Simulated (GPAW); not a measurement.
# GaAs (F-43m) in GPAW: further runs

The runs below take GaAs through equation of state, with RPBE, r4SCAN.

All numbers are computed with GPAW 26.7.0; they aren't measurements. Logs are shortened: lines on timing, memory, paths and dates and some standing lists are left out, and cuts for length are marked. The log counts tension as positive stress, the text compression.

### 1 The structure

The structure is cubic, space group F-43m (No. 216). Conventional cell: a = 5.654 Å, b = 5.654 Å, c = 5.654 Å, α = 90.00°, β = 90.00°, γ = 90.00°. As (site symmetry -43m) is surrounded by 4 Ga at 2.45 Å. Ga (site symmetry -43m) has 4 As at 2.45 Å as nearest neighbours.

### 2 Equation of state, RPBE

Input file run.py:

```python
from ase.eos import EquationOfState
from ase.io import Trajectory, read
from ase.units import GPa
from gpaw import GPAW, PW

atoms = read('GaAs.xyz')

traj = Trajectory('eos.traj', 'w')
volumes, energies = [], []
for x in [0.94, 0.96, 0.98, 1.0, 1.02, 1.04, 1.06]:
    a = atoms.copy()
    a.set_cell(atoms.cell * x**(1 / 3), scale_atoms=True)
    calc = GPAW(mode=PW(600),
                xc='RPBE',
                kpts={'size': (8, 8, 8), 'gamma': True},
                occupations={'name': 'fermi-dirac', 'width': 0.05},
                nbands=11,
                convergence={'density': 1e-05, 'energy': 1e-05},
                maxiter=150,
                txt=f'eos-{x:.2f}.txt')
    a.calc = calc
    energies.append(a.get_potential_energy(force_consistent=True))
    volumes.append(a.get_volume())
    p = -a.get_stress()[:3].mean() / GPa
    calc.write(f'eos-{x:.2f}.gpw')
    traj.write(a)
    print(f'{x:.2f} {volumes[-1]:10.4f} A^3 {energies[-1]:14.6f} eV {p:9.3f} GPa', flush=True)

v0, e0, B = EquationOfState(volumes, energies, eos='birchmurnaghan').fit()
print(f'V0 = {v0:.4f} A^3, E0 = {e0:.6f} eV, B0 = {B / GPa:.2f} GPa')
```

Input file GaAs.xyz:

```xyz
2
Lattice="0.0000000000 2.8268500000 2.8268500000 2.8268500000 0.0000000000 2.8268500000 2.8268500000 2.8268500000 0.0000000000" Properties=species:S:1:pos:R:3 pbc="T T T"
As     4.2402750000      4.2402750000      4.2402750000
Ga     0.0000000000      0.0000000000      0.0000000000
```

Potentials or basis: the program's PAW data sets (release 1.2.1) made for this functional, pw.

Command:

```sh
OMP_NUM_THREADS=1 python run.py
```

The log of the run:

```text
__  _  _
 | _ |_)|_||  |
 |__||  | ||/\| - 26.7.0

Input parameters:
  mode=PW(ecut=600.0),
  convergence={'density': 1e-05, 'energy': 1e-05},
  kpts=MonkhorstPack(size=(8, 8, 8), gamma=True),
  maxiter=150,
  nbands=11,
  occupations=Occupations(name='fermi-dirac', width=0.05),
  xc=XC(name='RPBE')

Diagonalizing LCAO Hamiltonian
Converting LCAO to pw mode

                    As

       Ga

Atoms  # Å, Bohr magnetons
|   | symbol |        x |        y |        z |    initial magnetic moments |
|---|--------|----------|----------|----------|-----------------------------|
| 0 |     As | 4.153714 | 4.153714 | 4.153714 | ( 0.0000,  0.0000,  0.0000) |
| 1 |     Ga | 0.000000 | 0.000000 | 0.000000 | ( 0.0000,  0.0000,  0.0000) |

Unit cell  # Å
| periodic |        x |        y |        z |  lengths |    angles |
|----------|----------|----------|----------|----------|-----------|
|      yes | 0.000000 | 2.769143 | 2.769143 | 3.916160 | 60.000000 |
|      yes | 2.769143 | 0.000000 | 2.769143 | 3.916160 | 60.000000 |
|      yes | 2.769143 | 2.769143 | 0.000000 | 3.916160 | 60.000000 |

Number of symmetries: 24
Symmetry operations  # r_c * U_cc + t_c -> r_c
|    | kind |            matrix            |
|----|------|------------------------------|
|  0 |  E   |  1, 0, 0,  0, 1, 0,  0, 0, 1 |
|  1 |  σ   |  1, 0, 0,  0, 0, 1,  0, 1, 0 |
|  2 |  σ   |  1, 0,-1,  0, 1,-1,  0, 0,-1 |
|  3 |  C3  |  1, 0,-1,  0, 0,-1,  0, 1,-1 |
|  4 |  C3  |  1,-1, 0,  0,-1, 1,  0,-1, 0 |
|  5 |  σ   |  1,-1, 0,  0,-1, 0,  0,-1, 1 |
|  6 |  σ   |  0, 1, 0,  1, 0, 0,  0, 0, 1 |
|  7 |  C3  |  0, 1, 0,  0, 0, 1,  1, 0, 0 |
|  8 |  C2  |  0, 1,-1,  1, 0,-1,  0, 0,-1 |
|  9 |  S4  |  0, 1,-1,  0, 0,-1,  1, 0,-1 |
| 10 |  C3  |  0, 0, 1,  1, 0, 0,  0, 1, 0 |
| 11 |  σ   |  0, 0, 1,  0, 1, 0,  1, 0, 0 |
| 12 |  S4  |  0, 0,-1,  1, 0,-1,  0, 1,-1 |
| 13 |  C3  |  0, 0,-1,  0, 1,-1,  1, 0,-1 |
| 14 |  S4  |  0,-1, 1,  1,-1, 0,  0,-1, 0 |
| 15 |  C2  |  0,-1, 1,  0,-1, 0,  1,-1, 0 |
| 16 |  C3  |  0,-1, 0,  1,-1, 0,  0,-1, 1 |
| 17 |  S4  |  0,-1, 0,  0,-1, 1,  1,-1, 0 |
| 18 |  S4  | -1, 1, 0, -1, 0, 1, -1, 0, 0 |
| 19 |  C3  | -1, 1, 0, -1, 0, 0, -1, 0, 1 |
| 20 |  C3  | -1, 0, 1, -1, 1, 0, -1, 0, 0 |
| 21 |  S4  | -1, 0, 1, -1, 0, 0, -1, 1, 0 |
| 22 |  σ   | -1, 0, 0, -1, 1, 0, -1, 0, 1 |
| 23 |  C2  | -1, 0, 0, -1, 0, 1, -1, 1, 0 |

BZ-sampling:
  Number of BZ points: 512
  Number of IBZ points: 29

  Monkhorst-Pack size: [8, 8, 8]
  Monkhorst-Pack shift: [0.0625, 0.0625, 0.0625]

K-points  # in reciprocal-cell coordinates
|     |                                coordinates |     weight |
|-----|--------------------------------------------|------------|
|   0 | (  0.00000000,   0.00000000,   0.00000000) | 0.00195312 |
|   1 | (  0.12500000,   0.12500000,   0.00000000) | 0.01171875 |
|   2 | (  0.12500000,   0.12500000,   0.12500000) | 0.01562500 |
|   3 | (  0.25000000,   0.12500000,   0.12500000) | 0.02343750 |
|   4 | (  0.25000000,   0.25000000,   0.00000000) | 0.01171875 |
|   5 | (  0.25000000,   0.25000000,   0.12500000) | 0.04687500 |
|   6 | (  0.25000000,   0.25000000,   0.25000000) | 0.01562500 |
|   7 | (  0.37500000,   0.25000000,  -0.37500000) | 0.04687500 |
|   8 | (  0.37500000,   0.25000000,   0.12500000) | 0.04687500 |
|   9 | (  0.37500000,   0.25000000,   0.25000000) | 0.04687500 |
| ... |                                            |            |
|  28 | (  0.50000000,   0.50000000,   0.50000000) | 0.00781250 |

Plane wave coefficients: 1428
Cutoff: 600.0 eV

Spin-components: 1 (collinear spins)
Bands:           11
Projectors:      10
Spin-degeneracy: 2
Datatype:        complex128

Parallelization:
  kpt:    1
  domain: 1
  band:   1

Density:
  Valence electrons: 8.0
  Components: 1
  Grid points: [24 24 24]
  Charge: 0.0  # |e|

Potential:
  Grid points: [24 24 24]

species:
  As:
    name:    Arsenic
    Z:       33.0
    valence: 5
    core:    28
    charge:  0.0  # [|e|]
    compensation charges:
      type: gauss
      rc: 0.33  # [Å]
      lmax: 2
    cutoffs:
      filter: 1.87  # [Å]
      core: 2.96  # [Å]
    projectors
    | kind |    occ | energy [eV] | rcut [Å] |
    |------|--------|-------------|----------|
    |   4s |  2.000 |     -14.426 |    1.058 |
    |   4p |  3.000 |      -5.163 |    1.058 |
    |    s |        |      12.785 |    1.058 |
    |    p |        |      22.048 |    1.058 |
    |    d |        |       0.000 |    1.058 |

    Using partial waves for As as LCAO basis

  Ga:
    name:    Gallium
    Z:       31.0
    valence: 3
    core:    28
    charge:  0.0  # [|e|]
    compensation charges:
      type: gauss
      rc: 0.37  # [Å]
      lmax: 2
    cutoffs:
      filter: 2.06  # [Å]
      core: 4.17  # [Å]
    projectors
    | kind |    occ | energy [eV] | rcut [Å] |
    |------|--------|-------------|----------|
    |   4s |  2.000 |      -8.878 |    1.164 |
    |   4p |  1.000 |      -2.543 |    1.164 |
    |    s |        |      18.334 |    1.164 |
    |    p |        |      24.668 |    1.164 |
    |    d |        |       0.000 |    1.164 |

    Using partial waves for Ga as LCAO basis

Reference energy: -114399.796401  # eV

eigensolver:
  PPCG
  Converge bands: occupied
  niter=2

density mixing:
  MSR1-Mixer
  Pratt-step length: 0.05
  Maximum mixing coefficient: 0.75
  Old densities: 10
  SVD Regularization: 0.005
  Good broyden scale: 1.0
  Trust region scale: 1.0
  Backstep threshold: 4.0
  History deletion threshold: 6.0
  Fourier metric: weight=20.0, sigma=0.015

occupation numbers:
  Fermi-Dirac:
    width: 0.0500  # eV

poisson solver:
  ecut: 4800.0  # eV

xc functional:
  name: RPBE with 2 nearest neighbor stencil

convergence criteria:
- Maximum integral of absolute [dens]ity change: 1e-05 electrons / valence electron
- Maximum [total energy] change in last 3 cyles: 1e-05 eV / valence electron
- Maximum integral of absolute [eigenst]ate change: 4e-08 eV^2 / valence electron
maximum number of iterations: 150

SCF iterations
|iter     | |      energy | eigst |  dens |
|---------|-|-------------|-------|-------|
|iter:   1| |   -7.426740 | -0.63 |       |
|iter:   2| |   -7.411487 | -3.04 | -0.89 |
|iter:   3| |   -7.358253 | -2.09 | -0.92 |
|iter:   4| |   -7.363702 | -3.49 | -1.51 |
|iter:   5| |   -7.364628 | -4.40 | -2.01 |
|iter:   6| |   -7.364682 | -5.67 | -2.73 |
|iter:   7| |   -7.364684c| -7.16 | -3.47 |
|iter:   8| |   -7.364684c| -8.11c| -4.06 |
|iter:   9| |   -7.364684c| -8.35c| -5.00 |
|iter:  10| |   -7.364684c| -8.51c| -5.38c|

Converged in 10 steps
Energy contributions relative to reference atoms: (reference = -114399.796401)

Energy contributions:
  Kinetic:          36.304345
  Coulomb:         -31.572394
  Zero:              0.012326
  External:          0.000000
  Xc:              -12.108961
  Entropy:          -0.000000
  Spinorbit:         0.000000
  ----------------------------
  Free energy:      -7.364684
  Extrapolated:     -7.364684

dipole moment: (-10.545225, -10.545225, -10.545225)  # |e|*Ang

Fermi level: 6.311
Eigenvalues  # (at kpt = [0.000, 0.000, 0.000])
| band index |      eig [eV] | occ [0-2] |
|------------|---------------|-----------|
|          0 |        -7.429 |     2.000 |
|          1 |         5.694 |     2.000 |
|          2 |         5.694 |     2.000 |
|          3 |         5.694 |     2.000 |
|          4 |         6.888 |     0.000 |
|          5 |         9.509 |     0.000 |
|          6 |         9.509 |     0.000 |
|          7 |         9.509 |     0.000 |
|          8 |        13.753 |     0.000 |
|          9 |        15.898 |     0.000 |
|         10 |        15.898 |     0.000 |

Gap: 1.194 eV
Transition (v -> c):
  (s=0, k=0, n=3, [0.00, 0.00, 0.00]) -> (s=0, k=0, n=4, [0.00, 0.00, 0.00])
No difference between direct/indirect transitions

Stress tensor  # eV/Ang^3
|         x |         y |         z |
|-----------|-----------|-----------|
| -0.077447 |  0.000000 |  0.000000 |
|  0.000000 | -0.077447 |  0.000000 |
|  0.000000 |  0.000000 | -0.077447 |

# Writing to eos-0.94.gpw (mode='')
```

Run time: 73 s. Hardware: 1 thread of Arm Neoverse V1, shared host; peak memory 0.22 GiB.

Results:

```yaml
Equilibrium_volume: "24.70 Å³/atom (rough: see the caveat)"
Bulk_modulus: 58 GPa (rough)
```

Energy against volume, from the lowest point:
```tsv
volume (Å³/atom)	energy (meV/atom)
21.234	111.84
21.686	80.05
22.138	54.27
22.590	33.90
23.041	18.38
23.493	7.23
23.945	0.00
```

Caveat: the minimum lies near or beyond the end of the volumes run.

### 3 Equation of state, r4SCAN

Edit run.py of step 2 so:

```diff
@@ -1 +1,3 @@
+import spglib
+from ase import Atoms
 from ase.eos import EquationOfState
@@ -5,3 +7,6 @@
 
-atoms = read('GaAs.xyz')
+atoms = read('GaAs.cif')
+cell, positions, numbers = spglib.find_primitive(
+    (atoms.cell[:], atoms.get_scaled_positions(), atoms.numbers), symprec=1e-4)
+atoms = Atoms(numbers, cell=cell, scaled_positions=positions, pbc=True)
 
@@ -13,3 +18,3 @@
     calc = GPAW(mode=PW(600),
-                xc='RPBE',
+                xc='MGGA_X_R4SCAN+MGGA_C_R2SCAN',
                 kpts={'size': (8, 8, 8), 'gamma': True},
```

Input file GaAs.cif:

```cif
data_GaAs
_cell_length_a 5.65370000
_cell_length_b 5.65370000
_cell_length_c 5.65370000
_cell_angle_alpha 90.00000000
_cell_angle_beta 90.00000000
_cell_angle_gamma 90.00000000
_space_group_name_H-M_alt 'F-43m'
_space_group_name_Hall 'F -4 2 3'
_space_group_IT_number 216
loop_
_space_group_symop_operation_xyz
'x,y,z'
'y,-x,-z'
'-x,-y,z'
'-y,x,-z'
'x,-y,-z'
'y,x,z'
'-x,y,-z'
'-y,-x,z'
'z,x,y'
'-z,y,-x'
'z,-x,-y'
'-z,-y,x'
'-z,x,-y'
'z,y,x'
'-z,-x,y'
'z,-y,-x'
'y,z,x'
'-x,-z,y'
'-y,z,-x'
'x,-z,-y'
'-y,-z,x'
'x,z,y'
'y,-z,-x'
'-x,z,-y'
'x,y+1/2,z+1/2'
'y,-x+1/2,-z+1/2'
'-x,-y+1/2,z+1/2'
'-y,x+1/2,-z+1/2'
'x,-y+1/2,-z+1/2'
'y,x+1/2,z+1/2'
'-x,y+1/2,-z+1/2'
'-y,-x+1/2,z+1/2'
'z,x+1/2,y+1/2'
'-z,y+1/2,-x+1/2'
'z,-x+1/2,-y+1/2'
'-z,-y+1/2,x+1/2'
'-z,x+1/2,-y+1/2'
'z,y+1/2,x+1/2'
'-z,-x+1/2,y+1/2'
'z,-y+1/2,-x+1/2'
'y,z+1/2,x+1/2'
'-x,-z+1/2,y+1/2'
'-y,z+1/2,-x+1/2'
'x,-z+1/2,-y+1/2'
'-y,-z+1/2,x+1/2'
'x,z+1/2,y+1/2'
'y,-z+1/2,-x+1/2'
'-x,z+1/2,-y+1/2'
'x+1/2,y,z+1/2'
'y+1/2,-x,-z+1/2'
'-x+1/2,-y,z+1/2'
'-y+1/2,x,-z+1/2'
'x+1/2,-y,-z+1/2'
'y+1/2,x,z+1/2'
'-x+1/2,y,-z+1/2'
'-y+1/2,-x,z+1/2'
'z+1/2,x,y+1/2'
'-z+1/2,y,-x+1/2'
'z+1/2,-x,-y+1/2'
'-z+1/2,-y,x+1/2'
'-z+1/2,x,-y+1/2'
'z+1/2,y,x+1/2'
'-z+1/2,-x,y+1/2'
'z+1/2,-y,-x+1/2'
'y+1/2,z,x+1/2'
'-x+1/2,-z,y+1/2'
'-y+1/2,z,-x+1/2'
'x+1/2,-z,-y+1/2'
'-y+1/2,-z,x+1/2'
'x+1/2,z,y+1/2'
'y+1/2,-z,-x+1/2'
'-x+1/2,z,-y+1/2'
'x+1/2,y+1/2,z'
'y+1/2,-x+1/2,-z'
'-x+1/2,-y+1/2,z'
'-y+1/2,x+1/2,-z'
'x+1/2,-y+1/2,-z'
'y+1/2,x+1/2,z'
'-x+1/2,y+1/2,-z'
'-y+1/2,-x+1/2,z'
'z+1/2,x+1/2,y'
'-z+1/2,y+1/2,-x'
'z+1/2,-x+1/2,-y'
'-z+1/2,-y+1/2,x'
'-z+1/2,x+1/2,-y'
'z+1/2,y+1/2,x'
'-z+1/2,-x+1/2,y'
'z+1/2,-y+1/2,-x'
'y+1/2,z+1/2,x'
'-x+1/2,-z+1/2,y'
'-y+1/2,z+1/2,-x'
'x+1/2,-z+1/2,-y'
'-y+1/2,-z+1/2,x'
'x+1/2,z+1/2,y'
'y+1/2,-z+1/2,-x'
'-x+1/2,z+1/2,-y'
loop_
_atom_site_label
_atom_site_type_symbol
_atom_site_symmetry_multiplicity
_atom_site_Wyckoff_symbol
_atom_site_fract_x
_atom_site_fract_y
_atom_site_fract_z
_atom_site_occupancy
As1 As 4 c 0.2500000000 0.2500000000 0.2500000000 1
Ga1 Ga 4 a 0.0000000000 0.0000000000 0.0000000000 1
```

Potentials or basis: GPAW PAW data sets (gpaw-data 1.2.1), pw.

Command:

```sh
OMP_NUM_THREADS=1 python run.py
```

Run time: 3.7 min. Hardware: 1 thread of Arm Neoverse V2, shared host; peak memory 0.61 GiB.

Results (log left out):

```yaml
Equilibrium_volume: "22.77 Å³/atom (rough: see the caveat)"
Bulk_modulus: 74 GPa (rough)
```

Energy against volume, from the lowest point:
```
volume (Å³/atom)  energy (meV/atom)
          21.234              27.05
          21.686              12.76
          22.138               3.90
          22.590               0.00
          23.041               0.43
          23.493               4.52
          23.945              12.28
```

Caveat: the PAW data sets were made with another functional, which shifts forces and pressure a little.
